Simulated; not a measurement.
Band alignment of van der Waals layers

Plane-wave DFT, PBE (D3 dispersion in the geometry where needed), scalar-relativistic PAW potentials, cutoff 420 eV, no spin-orbit coupling; no spin polarisation. Each layer was relaxed alone in vacuum; layers built from a prototype may never have been made or may have a lower form. Levels count down from the vacuum level.

| layer | valence top (eV) | conduction bottom (eV) |
| --- | --- | --- |
| GeSe (Pmn2_1 as a slab) | 4.48 | 3.36 |
| SnO (P4/nmm as a slab) | 5.40 | 2.36 |
| GaSe (P-6m2 as a slab) | 5.83 | 3.78 |
| HfS₂ (P-3m1 as a slab, built from a prototype) | 6.34 | 5.13 |

Question: Line the vacuum levels up. What type is each pair, where do electrons and holes collect, and what gap is left across the pair?

Answer:
```csv
pair,type,electrons,holes,highest valence top to lowest conduction bottom (eV)
GeSe / SnO,I (straddling),GeSe,GeSe,1.12
GeSe / GaSe,II (staggered),GaSe,GeSe,0.70
GeSe / HfS₂,III (broken),HfS₂,GeSe,-0.65
SnO / GaSe,"II (staggered), close call",GaSe,SnO,1.62
SnO / HfS₂,II (staggered),HfS₂,SnO,0.27
GaSe / HfS₂,II (staggered),HfS₂,GaSe,0.70
```

Electrons fall to the conduction band that lies deepest under vacuum, holes rise to the shallowest valence band. Type II parts the carriers (detectors, tunnel transistors once the gap left is small), type I gathers them (emitters), and in type III charge moves over until a dipole builds up, so the rule fails there. It holds best for weak coupling; no stack was computed, and quasiparticle corrections widen the gap of a free layer by about 1 eV or more. That can turn type III into II. A close call has an offset or a gap across the pair under 0.1 eV in size, or puts a carrier in the layer whose edges move out most (as a rule the one with the wider gap) by a margin that the corrections can undo; such pairs can change type.

Spin-orbit coupling, left out, can lift the valence top by a tenth of an eV or more in selenides, tellurides and layers of other heavy elements.

Cost: about 9.4 core-minutes for the runs cited, on Intel Xeon Platinum 8259CL (Skylake/Cascade Lake), Intel Xeon 6975P-C (Granite Rapids), AMD EPYC 7R43 (Zen 3) (shared hosts).